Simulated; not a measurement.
# Si, Si65 defect cell: relaxing cell and atoms, single point and relaxing the atoms

The task, for Si, Si65 defect cell: 5 runs in a chain (relaxing cell and atoms, single point and relaxing the atoms).

Method: DFT PBE, scalar-relativistic, plane waves, PAW.

1 further run of the same task is left out (it didn't finish).

**Measured values to compare with.**

Silicon, diamond-cubic phase (Si-I, Fd-3m): measured properties

Q: What are the lattice dimensions?
A: X-ray diffraction at room temperature on 99.999% pure silicon compressed in helium gives a zero-pressure volume of 20.021 ± 0.001 Å³ per atom from a Vinet fit [2]. A Birch–Murnaghan fit to the same data gives about 0.01 Å³ less [2], so the choice of equation outweighs the quoted error. EXAFS on a reference crystal gives a Si–Si distance of 2.355 ± 0.003 Å [8]. A static calculation omits zero-point expansion, which enlarges the volume by roughly 0.5%; thermal expansion up to room temperature adds much less.

Q: How stiff is the crystal?
A: Phonon imaging of an undoped [100] platelet at ambient conditions gives C₁₁ = 165.7, C₁₂ = 63.9 and C₄₄ = 79.5 GPa, from a fit that leaves out the undetected fast transverse mode [6]. At 7.75 GPa the constants are 196.9, 104 and 80 GPa [6]. The ambient set implies a bulk modulus near 98 GPa, the usual value. The Vinet fit gives 101.5 ± 0.3 GPa with a pressure derivative of 3.43 ± 0.05 [2]; this derivative is unusually low (about 4.2 is usual), and since the two parameters are correlated, they are best used together. For the third-order combination C₁₁₁ + 2C₁₁₂, phonon imaging gives −1860 GPa, beside −1854 and −1729 GPa quoted from earlier experiments [6].

Q: What is the band gap?
A: The indirect optical gap is 1.1230 ± 0.0023 eV at 293 K, measured by transmittance on a non-irradiated, high-resistivity phosphorus-doped crystal [1]. It is the intercept of a straight line fitted to the square root of the absorption coefficient between 1.2 and 1.3 eV [1], so it still contains phonon and exciton energies. Electron–phonon coupling places the gap below that of a static lattice: zero-point motion lowers it by roughly 0.06 eV, and warming to room temperature by roughly another 0.05 eV.

Q: What other spectroscopic values are there?
A: Second-derivative ellipsometry at room temperature places the E₁ and E₂ critical points at 3.4 and 4.3 eV; the silicon wafer lay under a suboxide layer, and the source assigns both features to the wafer [4]. The refractive index, derived from reflectance, is 3.476 ± 0.014 at 1543 nm and 3.441 ± 0.025 at 2140 nm [3]. At 2504 and 3011 nm it is 3.31 and 3.30, each ± 0.16 [3]; this apparent drop lies within the error and should not be read as dispersion. The Raman line of a silicon substrate beneath ReS₂ lies at 520.7 cm⁻¹ at room temperature [5]. In photoemission from clean p-type Si(100), the Si 2p level lies 98.90 ± 0.05 eV below the valence-band edge, which was found by linear extrapolation [7].

Q: Up to what pressure does this phase persist?
A: On compression in helium at room temperature, diffraction peaks of the β-tin and Imma phases appear at 13.1 GPa, alongside those of the diamond phase [2]. This is an onset on loading, and the equilibrium transition pressure may be lower.

Sources

[1] "Influence of radiation damage on the absorption of near-infrared light in silicon" (2019, arXiv:1905.03874)
[2] "Quasi-hydrostatic equation of state of silicon up to 1 megabar at ambient temperature" (2019, doi:10.1038/s41598-019-51931-1)
[3] "Tunable Optical Coherence Tomography in the Infrared Range Using Visible Photons" (2017, arXiv:1710.02343)
[4] "Investigation of physical and electrical properties of a suboxide layer at Si/Si-hexafluoride interface" (2024, doi:10.1038/s41598-024-63377-1)
[5] "Raman vibrational spectra of bulk to monolayer ReS2 with lower symmetry" (2015, arXiv:1502.02835)
[6] "Equation of State, Stability, Anisotropy and Nonlinear Elasticity of Diamond-Cubic (ZB) Silicon by Phonon Imaging at High Pressure" (2010, arXiv:1007.2730)
[7] "Effects of Annealing Ambient on the Characteristics of LaAlO3 Films Grown by Atomic Layer Deposition" (2017, doi:10.1186/s11671-017-1889-z)
[8] "High resolution scanning tunnelling microscopy and extended x-ray-absorption fine structure study of the (533) silicide structure on Cu(001)" (2013, arXiv:1308.2076)

Compared below:

“Enhanced near-infrared absorber: two-step fabricated structured black silicon and its device application”, 2018, pmc:6179974 reports, for a bulk crystal of Si at 300 K: band gap 1.12 eV (indirect).

The results are compared with them further down.

### 1 Starting point

The structure is cubic, space group Fd-3m (No. 227). The conventional cell has a = 5.430 Å, b = 5.430 Å, c = 5.430 Å, α = 90.00°, β = 90.00°, γ = 90.00°. Si (site symmetry -43m) is surrounded by 4 Si at 2.35 Å.

As a file:

```xyz
2
Lattice="0.0000 2.7150 2.7150 2.7150 0.0000 2.7150 2.7150 2.7150 0.0000" Properties=species:S:1:pos:R:3 pbc="T T T"
Si    0.0000    0.0000    0.0000
Si    1.3575    1.3575    1.3575
```

### 2 Relaxing cell and atoms: Si, no spin

input.yaml reads:

```yaml
crystal:
  lattice:
    - [0.0, 2.715, 2.715]
    - [2.715, 0.0, 2.715]
    - [2.715, 2.715, 0.0]
  atoms:
    - { symbol: Si, position: [0.0, 0.0, 0.0] }
    - { symbol: Si, position: [0.25, 0.25, 0.25] }
scf:
  occupations: { method: gaussian, width: 0.01 }
output:
  forces: true
  stress: true
  eigenvalues: true
  write_density: true
  write_potential: true
  elf: true
  volumetric_format: npy
hamiltonian:
  xc: pbe
kpoints:
  mp_grid: { grid: [10, 10, 10] }
relax:
  f_tol: 0.005
  cell: { stress_tol: 0.02 }
```

Launch:

```sh
$ dft run input.yaml --threads 4 --pin off --max-ram 14336MiB --backend cpu --events-out ev --progress --plain --runs-dir out
```

The program printed:

```text
Warning: RAYON_NUM_THREADS=4 ignored (pool sized by the plan → 4); use --threads N
Engine: dft, x86_64-unknown-linux-gnu
Pseudopotentials: kind: paw
Pseudopotential: Si, paw, valence charge 4, recommended cutoff 420 eV (normal), Si.paw
Functional definition: PBE
  parameter kappa = 0.804
  parameter beta = 0.06672455060314922
  exchange = pbe_x(kappa = kappa, mu = beta*pi^2/3)
  correlation = pbe_c(beta = beta)
Crystal: 2 atoms, lattice volume = 40.026 Å³
Basis set: ecut = 420 eV, 749 PW (Γ), exchange–correlation on 54×54×54 points (8 copies of the dense FFT grid, shifted against one another)
Bands: 8, of which v1, the nominal top of the filled ones, is band 4 counted from 1 (3 counted from 0)
Symmetry: 48 space group operations
Space group: Fd-3m (ITA 227), of the structure as read, at distance tolerance 3.4e-5 Å
k-points: 47 of 1000
Non-local potential: Si, projectors of the file, l = 0: 2, l = 1: 2, l = 2: 2
PAW form: soft (Blöchl's): semilocal exchange-correlation on the pseudo side does not see the compensation charge
PAW one-centre angular grid: Si, 110 points (default); XC on 64 Gauss nodes
Initial density: superposition of atomic densities (neutral atoms: chi_scale 0, normalization atom), corrected by the library's trained network
Initial wavefunctions: pseudopotential atomic-orbital guess
Functional: x = pbe(κ = 0.804, μ = 0.2195149727645171), c = pbe(β = 0.06672455060314922)
SCF iter   1: F=—  HF=-1271.613548 eV  |F-HF|=—  |Δ(HF+E_count)|=         —  Δρ=1.15e-3  dr2=2.87e-4  ethr=1.77e-3  ⟨swp⟩=6.3  Hψ=3407  notcnv=0
preconditioner: auto → none  [insulator: Δε(μ)=0.579 eV  Ē_g=9.480 eV  σ=0.010 eV  W_gap=1.00  n_scr=8 (ndim 8)  ℏωp=16.6 eV  f_vac=0.000  D(μ)=0.00/eV (n_scr^D=0)  ε∞_Penn≈4.1]
SCF iter   2: F=—  HF=-1271.613925 eV  |F-HF|=—  |Δ(HF+E_count)|=   3.77e-4  Δρ=4.80e-4  dr2=4.70e-5  ethr=3.59e-6  ⟨swp⟩=2.3  Hψ=1104  notcnv=0
SCF iter   3: F=—  HF=-1271.613973 eV  |F-HF|=—  |Δ(HF+E_count)|=   4.79e-5  Δρ=9.39e-5  dr2=2.24e-6  ethr=5.87e-7  ⟨swp⟩=2.2  Hψ=570  notcnv=0
SCF iter   4: F=—  HF=-1271.613974 eV  |F-HF|=—  |Δ(HF+E_count)|=   1.30e-6  Δρ=2.17e-5  dr2=1.42e-7  ethr=2.80e-8  ⟨swp⟩=2.0  Hψ=564  notcnv=0
iter 5 did not close the SCF: its close was put off for the readings that it lacked (scf_convergence_deferred on its scf_iter line)
SCF iter   5: F=-1271.613974 eV  HF=-1271.613974 eV  |F-HF|=7.81e-10  |Δ(HF+E_count)|=   2.84e-8  Δρ=2.59e-6  dr2=1.25e-9  ethr=1.78e-9  ⟨swp⟩=2.0  Hψ=564  notcnv=0
SCF iter   6: F=-1271.613974 eV  HF=-1271.613974 eV  |F-HF|=5.91e-12  |Δ(HF+E_count)|=  9.08e-10  Δρ=3.55e-7  dr2=3.21e-11  ethr=1.56e-11  ⟨swp⟩=4.2  Hψ=1719  notcnv=0
SCF 1 converged in 6 iterations: F = -1271.613974 eV  dr2 = 3.21e-11
relax step   1: F+E_penalty+E_count = -1271.61397408 eV  Δ(F+E_penalty+E_count) = +0.000e0 eV  max|allowed force component| = 9.252e-18 eV/Å  Δτ_max = 0.0000 Å  P = +2.062 GPa  Ω = 40.026 Å³  (6 SCF iters, dr2 threshold 1.00e-7 eV, accepted)
Crystal: 2 atoms, lattice volume = 40.695 Å³
Basis set: ecut = 420 eV, 821 PW (Γ), exchange–correlation on 54×54×54 points (8 copies of the dense FFT grid, shifted against one another)
Initial density: handed on by an earlier stage of this run
Initial wavefunctions: those handed on with the density
iter 1 solved again at ethr=6.30e-6 eV; its pass at ethr=3.10e-3 eV (dr2=5.04e-4 eV) is discarded
SCF iter   1: F=—  HF=-1271.619317 eV  |F-HF|=—  |Δ(HF+E_count)|=         —  Δρ=9.50e-4  dr2=5.18e-4  ethr=6.30e-6  ⟨swp⟩=2.8  Hψ=3529  notcnv=0
preconditioner: auto → none  [insulator: Δε(μ)=0.600 eV  Ē_g=9.397 eV  σ=0.010 eV  W_gap=1.00  n_scr=8 (ndim 8)  ℏωp=16.5 eV  f_vac=0.000  D(μ)=0.00/eV (n_scr^D=0)  ε∞_Penn≈4.1]
SCF iter   2: F=—  HF=-1271.619183 eV  |F-HF|=—  |Δ(HF+E_count)|=   1.34e-4  Δρ=3.80e-4  dr2=7.37e-5  ethr=6.30e-6  ⟨swp⟩=1.2  Hψ=406  notcnv=0
SCF iter   3: F=—  HF=-1271.619173 eV  |F-HF|=—  |Δ(HF+E_count)|=   9.61e-6  Δρ=4.23e-5  dr2=5.26e-7  ethr=9.21e-7  ⟨swp⟩=2.1  Hψ=564  notcnv=0
SCF iter   4: F=-1271.619174 eV  HF=-1271.619174 eV  |F-HF|=1.20e-8  |Δ(HF+E_count)|=   5.38e-7  Δρ=3.92e-6  dr2=5.69e-9  ethr=2.50e-9  ⟨swp⟩=9.2  Hψ=2764  notcnv=0
SCF 2 converged in 4 iterations: F = -1271.619174 eV  dr2 = 5.69e-9
relax step   2: F+E_penalty+E_count = -1271.61917396 eV  Δ(F+E_penalty+E_count) = -5.200e-3 eV  max|allowed force component| = 6.592e-17 eV/Å  Δτ_max = 0.0000 Å  P = +0.494 GPa  Ω = 40.695 Å³  energy of the carried Pulay correction = -9.502e-5 eV  (4 SCF iters, dr2 threshold 2.00e-7 eV, accepted)
Crystal: 2 atoms, lattice volume = 40.911 Å³
iter 1 solved again at ethr=6.33e-7 eV; its pass at ethr=3.10e-3 eV (dr2=5.06e-5 eV) is discarded
SCF iter   1: F=—  HF=-1271.619497 eV  |F-HF|=—  |Δ(HF+E_count)|=         —  Δρ=3.01e-4  dr2=5.24e-5  ethr=6.33e-7  ⟨swp⟩=2.6  Hψ=3488  notcnv=0
preconditioner: auto → none  [insulator: Δε(μ)=0.614 eV  Ē_g=9.374 eV  σ=0.010 eV  W_gap=1.00  n_scr=8 (ndim 8)  ℏωp=16.4 eV  f_vac=0.000  D(μ)=0.00/eV (n_scr^D=0)  ε∞_Penn≈4.1]
SCF iter   2: F=—  HF=-1271.619488 eV  |F-HF|=—  |Δ(HF+E_count)|=   9.10e-6  Δρ=1.20e-4  dr2=7.44e-6  ethr=6.33e-7  ⟨swp⟩=1.4  Hψ=422  notcnv=0
SCF iter   3: F=-1271.619487 eV  HF=-1271.619487 eV  |F-HF|=5.09e-8  |Δ(HF+E_count)|=   1.16e-6  Δρ=1.36e-5  dr2=5.57e-8  ethr=2.50e-9  ⟨swp⟩=6.6  Hψ=2200  notcnv=0
SCF 3 converged in 3 iterations: F = -1271.619487 eV  dr2 = 5.57e-8
relax step   3: F+E_penalty+E_count = -1271.61948678 eV  Δ(F+E_penalty+E_count) = -3.128e-4 eV  max|allowed force component| = 1.156e-16 eV/Å  Δτ_max = 0.0000 Å  P = +0.017 GPa  Ω = 40.911 Å³  energy of the carried Pulay correction = -1.253e-4 eV  (3 SCF iters, dr2 threshold 2.00e-7 eV, accepted)
Initial wavefunctions: pseudopotential atomic-orbital guess (no wavefunctions were taken with the density)
iter 1 solved again at ethr=9.05e-8 eV; its pass at ethr=3.10e-3 eV (dr2=7.24e-6 eV) is discarded
SCF iter   1: F=—  HF=-1271.619619 eV  |F-HF|=—  |Δ(HF+E_count)|=         —  Δρ=1.95e-5  dr2=6.38e-8  ethr=9.05e-8  ⟨swp⟩=3.0  Hψ=4645  notcnv=0
preconditioner: auto → none  [insulator: Δε(μ)=0.616 eV  Ē_g=9.375 eV  σ=0.010 eV  W_gap=1.00  n_scr=8 (ndim 8)  ℏωp=16.4 eV  f_vac=0.000  D(μ)=0.00/eV (n_scr^D=0)  ε∞_Penn≈4.1]
SCF iter   2: F=—  HF=-1271.619622 eV  |F-HF|=—  |Δ(HF+E_count)|=   3.46e-6  Δρ=1.01e-5  dr2=1.77e-8  ethr=7.98e-10  ⟨swp⟩=2.5  Hψ=571  notcnv=0
SCF iter   3: F=—  HF=-1271.619622 eV  |F-HF|=—  |Δ(HF+E_count)|=   7.26e-8  Δρ=4.31e-7  dr2=9.54e-11  ethr=2.21e-10  ⟨swp⟩=2.1  Hψ=559  notcnv=0
SCF iter   4: F=-1271.619622 eV  HF=-1271.619622 eV  |F-HF|=3.64e-12  |Δ(HF+E_count)|=  8.50e-11  Δρ=8.77e-8  dr2=1.52e-12  ethr=1.00e-12  ⟨swp⟩=4.0  Hψ=1645  notcnv=0
SCF 4 converged in 4 iterations: F = -1271.619622 eV  dr2 = 1.52e-12
relax step   4: F+E_penalty+E_count = -1271.61962250 eV  Δ(F+E_penalty+E_count) = -1.357e-4 eV  max|allowed force component| = 1.076e-16 eV/Å  Δτ_max = 0.0000 Å  P = +0.023 GPa  Ω = 40.911 Å³  stress off target by 2.35e-2 GPa  SCF on the basis re-selected at this cell (its energy is not comparable with the rows above)  (4 SCF iters)
basis re-selected at this cell: Δ(F+E_penalty+E_count) = -1.357e-4 eV, ΔP = +0.006 GPa vs the last step (what re-selecting the basis moved, of the pressure what is left beyond the Pulay correction that the steps carried, after the strain that the cell walked since its last selection, with what the two solves' SCF thresholds leave and, on support functions, any second-order correction that the steps lacked; it is no measure of the basis error at this ecutwfc). This SCF's stress stands 2.35e-2 GPa from its target on what of the cell is left free (relax.cell.stress_tol is 2.00e-2 GPa) and its largest allowed force component is 1.08e-16 eV/Å (relax.f_tol is 5.00e-3 eV/Å): not within both, so this SCF does not close the relaxation
Crystal: 2 atoms, lattice volume = 40.922 Å³
iter 1 solved again at ethr=1.56e-9 eV; its pass at ethr=3.10e-3 eV (dr2=1.25e-7 eV) is discarded
SCF iter   1: F=—  HF=-1271.619618 eV  |F-HF|=—  |Δ(HF+E_count)|=         —  Δρ=1.51e-5  dr2=1.30e-7  ethr=1.56e-9  ⟨swp⟩=2.2  Hψ=3434  notcnv=0
preconditioner: auto → none  [insulator: Δε(μ)=0.617 eV  Ē_g=9.374 eV  σ=0.010 eV  W_gap=1.00  n_scr=8 (ndim 8)  ℏωp=16.4 eV  f_vac=0.000  D(μ)=0.00/eV (n_scr^D=0)  ε∞_Penn≈4.1]
SCF iter   2: F=—  HF=-1271.619622 eV  |F-HF|=—  |Δ(HF+E_count)|=   4.10e-6  Δρ=5.64e-6  dr2=1.65e-8  ethr=1.56e-9  ⟨swp⟩=2.0  Hψ=550  notcnv=0
SCF iter   3: F=-1271.619622 eV  HF=-1271.619622 eV  |F-HF|=1.29e-10  |Δ(HF+E_count)|=   2.67e-9  Δρ=7.46e-7  dr2=1.85e-10  ethr=1.72e-11  ⟨swp⟩=5.0  Hψ=1827  notcnv=0
SCF 5 converged in 3 iterations: F = -1271.619622 eV  dr2 = 1.85e-10
relax step   5: F+E_penalty+E_count = -1271.61962183 eV  Δ(F+E_penalty+E_count) = +6.661e-7 eV  max|allowed force component| = 6.939e-17 eV/Å  Δτ_max = 0.0000 Å  P = +0.000 GPa  Ω = 40.922 Å³  energy of the carried Pulay correction = -1.456e-6 eV  (3 SCF iters, dr2 threshold 1.38e-9 eV, accepted)
iter 1 solved again at ethr=9.00e-8 eV; its pass at ethr=3.10e-3 eV (dr2=7.20e-6 eV) is discarded
SCF iter   1: F=—  HF=-1271.619621 eV  |F-HF|=—  |Δ(HF+E_count)|=         —  Δρ=1.22e-6  dr2=3.95e-10  ethr=9.00e-8  ⟨swp⟩=3.0  Hψ=4649  notcnv=0
eigensolver tolerance schedule: the retry pair's looser diagonalisation over-reported the residual by 18223.80 of it (diagonalisation noise at 1.12 of the residual, at the tolerance the schedule requests for it); recorded, not acted on — ethr = c·dr2/N_el stays at c = 1.0e-1
SCF iter   2: F=—  HF=-1271.619625 eV  |F-HF|=—  |Δ(HF+E_count)|=   3.71e-6  Δρ=5.77e-7  dr2=6.78e-11  ethr=4.94e-12  ⟨swp⟩=3.4  Hψ=738  notcnv=0
SCF iter   3: F=—  HF=-1271.619625 eV  |F-HF|=—  |Δ(HF+E_count)|=  7.30e-11  Δρ=2.82e-7  dr2=1.58e-11  ethr=1.00e-12  ⟨swp⟩=1.9  Hψ=487  notcnv=0
SCF iter   4: F=-1271.619625 eV  HF=-1271.619625 eV  |F-HF|=1.82e-12  |Δ(HF+E_count)|=  3.23e-11  Δρ=2.50e-8  dr2=2.45e-13  ethr=1.00e-12  ⟨swp⟩=4.0  Hψ=1543  notcnv=0
SCF 6 converged in 4 iterations: F = -1271.619625 eV  dr2 = 2.45e-13
relax step   6: F+E_penalty+E_count = -1271.61962519 eV  Δ(F+E_penalty+E_count) = -3.357e-6 eV  max|allowed force component| = 6.592e-17 eV/Å  Δτ_max = 0.0000 Å  P = +0.000 GPa  Ω = 40.922 Å³  stress off target by 3.24e-4 GPa  SCF on the basis re-selected at this cell (its energy is not comparable with the rows above)  (4 SCF iters)
basis re-selected at this cell: Δ(F+E_penalty+E_count) = -3.357e-6 eV, ΔP = +0.000 GPa vs the last step (what re-selecting the basis moved, of the pressure what is left beyond the Pulay correction that the steps carried, after the strain that the cell walked since its last selection, with what the two solves' SCF thresholds leave and, on support functions, any second-order correction that the steps lacked; it is no measure of the basis error at this ecutwfc). This SCF's stress stands 3.24e-4 GPa from its target on what of the cell is left free (relax.cell.stress_tol is 2.00e-2 GPa) and its largest allowed force component is 6.59e-17 eV/Å (relax.f_tol is 5.00e-3 eV/Å): within both
SCF converged after 4 iterations
Free energy (F): -1271.619625 eV
Harris-Foulkes:  -1271.619625 eV  (|F-HF|=1.82e-12)
Internal energy: -1271.619625 eV  (E = F + TS)
E sigma→0 (E₀):  -1271.619625 eV
Fermi energy:    6.311444 eV
--- Per-component energies (eV) ---
  E_band       = 8.014911
  E_kinetic    = 80.137634
  E_local      = -56.152117  (includes V_loc(G=0)·N_el)
  E_nonlocal   = 51.748419
  E_hartree    = 15.178045
  E_xc         = -110.121222
  E_vxc        = -93.152036  (∫ρ·V_xc dr)
  E_paw        = -1025.529503  (= ΣΔE_a)
  E_vpaw       = -4.923095  (= ΣTr[D̂ρ^β])
  E_aug_tail   = 0.000013  (compensation charges beyond the density's cutoff)
  E_ewald      = -226.880895
  E_smearing   = -0.000000  (= −TS)
  E_closure    = 0.000000  (closes the sum)
  Σ components = -1271.619625   (vs F -1271.619625, Δ=0.00e0)
--- Forces (eV/Å), atoms counted from 1 ---
  atom   1  Si    -0.00000000    -0.00000000    -0.00000000
  atom   2  Si     0.00000000     0.00000000     0.00000000
  max |Σ_I F_I| component: 4.63e-17 eV/Å
--- Stress (GPa, compression-positive) ---
        0.000324       0.000000       0.000000
        0.000000       0.000324      -0.000000
       -0.000000      -0.000000       0.000324
  P = ⅓ Tr σ = 0.0003 GPa (0.003 kbar)
--- Band table (eV; the first three rows and the last of 47) ---
  k-point 0: bands = ["-5.8100", "6.0031", "6.0031", "6.0031", "8.5549", "8.5549", "8.5549", "9.1187"]
  k-point 1: bands = ["-5.6815", "4.8595", "5.8091", "5.8091", "8.5184", "8.8407", "8.8407", "10.0931"]
  k-point 2: bands = ["-5.3023", "3.0197", "5.4350", "5.4350", "8.1476", "9.3426", "9.3426", "11.8687"]
  k-point 46: bands = ["-1.6061", "-1.6061", "2.3184", "2.3184", "9.4262", "9.4262", "11.8581", "11.8581"]
--- Relaxed structure (4 steps of the walk, 4 accepted, 2 SCFs on fresh bases) ---
  F+E_penalty+E_count = -1271.61962519 eV   max|allowed force component| = 6.592e-17 eV/Å   (the final SCF, on the basis selected at the relaxed cell)
  cell:  # Å, volume = 40.9217 Å³
    - [3.996682438302478e-34, 2.735108468185548, 2.735108468185548]
    - [2.735108468185548, 5.732293537007539e-34, 2.735108468185548]
    - [2.735108468185548, 2.735108468185548, 8.45513296708612e-34]
  atoms:
    - { symbol: Si, position: [4.5074327274256197e-35, -1.551739135671115e-35, 1.551739135671115e-35] }
    - { symbol: Si, position: [0.24999999999999997, 0.24999999999999997, 0.24999999999999997] }
```

Run time: 4.7 s. Hardware: 4 threads of Intel Xeon Platinum 8259CL at 2.50GHz (Skylake/Cascade Lake), shared host; peak memory 0.45 GiB.

Step by step:

```csv
step,energy from step 1 (eV/cell),largest force component (eV/Å),pressure (GPa),volume (Å³)
1,0.0000,0.0000,2.06,40.03
2,-0.0052,0.0000,0.49,40.70
3,-0.0055,0.0000,0.02,40.91
4,-0.0056,0.0000,0.02,40.91
5,-0.0056,0.0000,0.00,40.92
6,-0.0057,0.0000,0.00,40.92
```

Step 1 is the start. Steps 4, 6 each repeat the geometry before them on a plane-wave basis chosen anew, so the energy can jump there without any move.

Lengths and angles in the start's conventional setting:

|  | before | after | change |
| --- | --- | --- | --- |
| a (Å) | 5.430 | 5.470 | +0.7 % |
| b (Å) | 5.430 | 5.470 | +0.7 % |
| c (Å) | 5.430 | 5.470 | +0.7 % |
| volume (Å³/atom) | 20.01 | 20.46 | +2.2 % |
| shortest distance (Å) | 2.351 | 2.369 | +0.7 % |
| space group (0.01 Å) | Fd-3m | Fd-3m | same |

The run keeps the 48 symmetry operations of the start, so it could not have lowered the symmetry.

Axes a, b and c in the maps are those of this run's conventional cell (a, b, c = 5.470, 5.470, 5.470 Å).

Density in a lattice plane of the grid's cell (edges 5.47 and 5.47 Å, at 0.000 of the third edge), which holds Si.

Ten even steps from '0' (0.02 e/Å³) to '9' (0.39 e/Å³):
```
247986321000000012368974
789985321000000012358998
999875322110001122357899
666654332222122223345666
333333333333333333333333
122223345666666654332222
001122357899999875322110
000012358998789985321000
000012368974247986321000
000012368852025886321000
000012368974247986321000
000012358998789985321000
001122357899999875322110
122223345666666654332222
333333333333333333333333
666654332222122223345666
999875322110001122357899
789985321000000012358998
247986321000000012368974
025886321000000012368852
```
Columns run along the first of these edges and rows up along the second, over one cell in 24 and 20 even steps from the bottom left corner. Atoms in the plane (fractional): Si at (0.00, 0.00), Si at (0.50, 0.50).

ELF in the same plane.

Ten even steps from ' ' (0.01) to '@' (0.79):
```
----++##%%%%**--..              ..--**%%%%##++--
==++##@@@@%%**==::..          ..::==**%%@@@@##++
##%%@@@@@@%%**==--::..........::--==**%%@@@@@@%%
##%%%%@@%%##**++====----------====++**##%%@@%%%%
++**********++**********++**********++**********
------====++**##%%@@%%%%##%%%%@@%%##**++====----
......::--==**%%@@@@@@%%##%%@@@@@@%%**==--::....
      ..::==**%%@@@@##++==++##@@@@%%**==::..    
        ..--**%%%%##++------++##%%%%**--..      
        ..--++##%%**--==**==--**%%##++--..      
        ..--**%%%%##++------++##%%%%**--..      
      ..::==**%%@@@@##++==++##@@@@%%**==::..    
......::--==**%%@@@@@@%%##%%@@@@@@%%**==--::....
------====++**##%%@@%%%%##%%%%@@%%##**++====----
++**********++**********++**********++**********
##%%%%@@%%##**++====----------====++**##%%@@%%%%
##%%@@@@@@%%**==--::..........::--==**%%@@@@@@%%
==++##@@@@%%**==::..          ..::==**%%@@@@##++
----++##%%%%**--..              ..--**%%%%##++--
**==--**%%##++--..              ..--++##%%**--==
```
Columns run along the first of these edges and rows up along the second, over one cell in 24 and 20 even steps from the bottom left corner. Atoms in the plane (fractional): Si at (0.00, 0.00), Si at (0.50, 0.50).

Both are smooth fields of the valence electrons: close to the nuclei they are not physical.

Maxima of ELF outside the ion cores: 0.95 on the Si–Si line, 1.0 Å from Si.

[end of part 1 of 2]
